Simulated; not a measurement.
The system is Sn2Ir.

```
Ir Sn
1.0
     0.00000    3.16900    3.16900
     3.16900    0.00000    3.16900
     3.16900    3.16900    0.00000
Ir Sn
1 2
Direct
  0.00000 0.00000 0.00000
  0.75000 0.75000 0.75000
  0.25000 0.25000 0.25000
```

Base run:

```yaml
Program: an electronic-structure code
Functional: PBEsol
Potentials_or_basis: built-in PAW
Cutoff: "420 eV (not typed: the program's choice for these potentials)"
k_mesh: 5 × 5 × 5
Occupations: fermi-dirac, width 0.05 eV
Spin: spin-orbit coupling, no magnetisation
```

Its results: band gap on the k mesh none (metal or under the smearing width); pressure 0.8 GPa.

Question: The run is repeated on the same cell with these changes: functional from PBEsol to LDA. What comes out?

Answer: Band gap on the k mesh none (metal or under the smearing width); pressure -1.9 GPa.

LDA binds more tightly than PBEsol, so the same cell stands under less pressure.

Caveats: the PAW data sets come from PBE, with cores solved anew for the run's functional, which leaves a small shift of forces and pressure.

Wall-clock times with 3 atoms in the input: LDA band structure with spin-orbit coupling, 64 s; PBEsol band structure with spin-orbit coupling, 66 s. They ran on one thread of Intel Xeon at 2.3 GHz. Each time covers all that its run computed. The hosts were shared with other jobs. The program was a development build.
